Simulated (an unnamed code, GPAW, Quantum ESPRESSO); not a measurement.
**One calculation of BaFeO3, 3 ways**

```
Ba Fe O
1.0
     4.02000    0.00000    0.00000
     0.00000    4.02000    0.00000
     0.00000    0.00000    4.02000
Ba Fe O
1 1 3
Cartesian
  0.0000 0.0000 0.0000
  2.0100 2.0100 2.0100
  2.0100 0.0000 2.0100
  0.0000 2.0100 2.0100
  2.0100 2.0100 0.0000
```

Alike in all runs: task band structure; functional PBEsol; k mesh 7 × 7 × 7; occupations fermi-dirac, width 0.05 eV; collinear spin, ferromagnetic start; no spin-orbit coupling. Pressure is positive in compression and, in plane waves, holds the error of the finite cutoff.

```tsv
program and potentials	plane-wave cutoff (eV)	notes	pressure (GPa)	net moment per atom (μB)
GPAW, PAW data sets generated for this functional	800	7.2 valence electrons an atom on average	-10.46	0.77
unnamed code, all-electron LAPW, scalar-relativistic	-	-	-12.27	0.77
Quantum ESPRESSO, GBRV 1.5 PBEsol	762	8.8 valence electrons an atom on average	?	?
```

Estimate from the other rows what the run with Quantum ESPRESSO, GBRV 1.5 PBEsol gave.

Pressure -11.29 GPa; net moment per atom 0.77 μB. The other rows, which needn't bracket it: pressure -12.27 to -10.46; net moment per atom 0.77.

The unnamed code was a development build. The version of Quantum ESPRESSO was 7.5.
